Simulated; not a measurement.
## SCF settings and convergence: MgO

MgO is taken as a measured crystal structure (space group Fm-3m), 2 atoms in the cell. Source: COD entry 4001309; the sample's temperature and pressure aren't taken into account, and it need not be the stable phase.

```xyz
2
Lattice="0.0000 2.1061 2.1061 2.1061 0.0000 2.1061 2.1061 2.1061 0.0000" Properties=species:S:1:pos:R:3 pbc="T T T"
Mg    0.0000    0.0000    0.0000
O     2.1061    2.1061    2.1061
```

Site labels below count the atoms in this order, from 1.

The calculation used DFT, PBE, PAW, plane waves, scalar-relativistic.

* Plane-wave cutoff: 420 eV
* k-point mesh: 8×8×8 (Γ-centred)
* Occupations: Fermi–Dirac smearing, 0.05 eV
* Valence electrons: 16
* Spin: off

The starting density is a sum of atomic densities corrected by a trained network, so it is already close to self-consistency.

Gaps of semilocal functionals run low against measured ones.

The run was started with:
```sh
dft run input.yaml --threads 2 --pin off --max-ram 5120MiB --backend cpu --events-out ev --progress --plain --runs-dir out
```

Machine: 2 threads of Arm Neoverse V1, with other jobs on the host.

Each row changes the named settings. The search for lower states is off throughout, and rows that name a mixer don't switch to direct minimisation unless they say so. “A, then B” is a new run with the settings A changed by B. Counts include iterations that the program adds to test a close or to solve more bands, and some failed runs stop two short of their limit.

| settings | iteration limit | outcome | wall time (s) | result against the default run |
| --- | --- | --- | --- | --- |
| default SCF settings | default | converged in 6 iterations | 1.1 | reference |
| Anderson, β 0.8, backtracking line search | 60 | converged in 4 iterations | 0.4 | the same free energy |
| 1 band beyond the filled ones | 60 | converged in 6 iterations | 0.41 | the same free energy |
| tetrahedron occupations | 60 | converged in 5 iterations | 0.4 | free energy unchanged, zero-width estimate unchanged |
| Anderson, β 0.2, history 4, no preconditioner | 60 | converged in 5 iterations | 0.39 | the same free energy |
| Anderson, β 0.2, history 2, no preconditioner | 60 | converged in 6 iterations | 0.93 | the same free energy |
| Broyden, β 0.5, history 4, no preconditioner | 60 | converged in 5 iterations | 0.39 | the same free energy |
| Methfessel–Paxton smearing, width 0.05 eV | 60 | converged in 5 iterations | 0.39 | free energy unchanged, zero-width estimate unchanged |
| cutoff in an unknown unit | default | input refused | 0.02 | YAML parse error: error: line 13 column 12: unknown unit factor `ev/atom` [...] |
| MSR1 mixing, preconditioner LDOS | 60 | converged in 6 iterations | 0.41 | the same free energy |
| Broyden, β 0.7, history 2, no preconditioner | 60 | converged in 5 iterations | 0.4 | the same free energy |

With the default settings (MSR1 mixing, preconditioner none) the run converges, with a gap of 4.74 eV on the k-mesh. At the default threshold and band count the same state takes 4 iterations at best (“Anderson, β 0.8, backtracking line search”) and 6 at worst (“MSR1 mixing, preconditioner LDOS”). 1 of 11 runs gave no result.
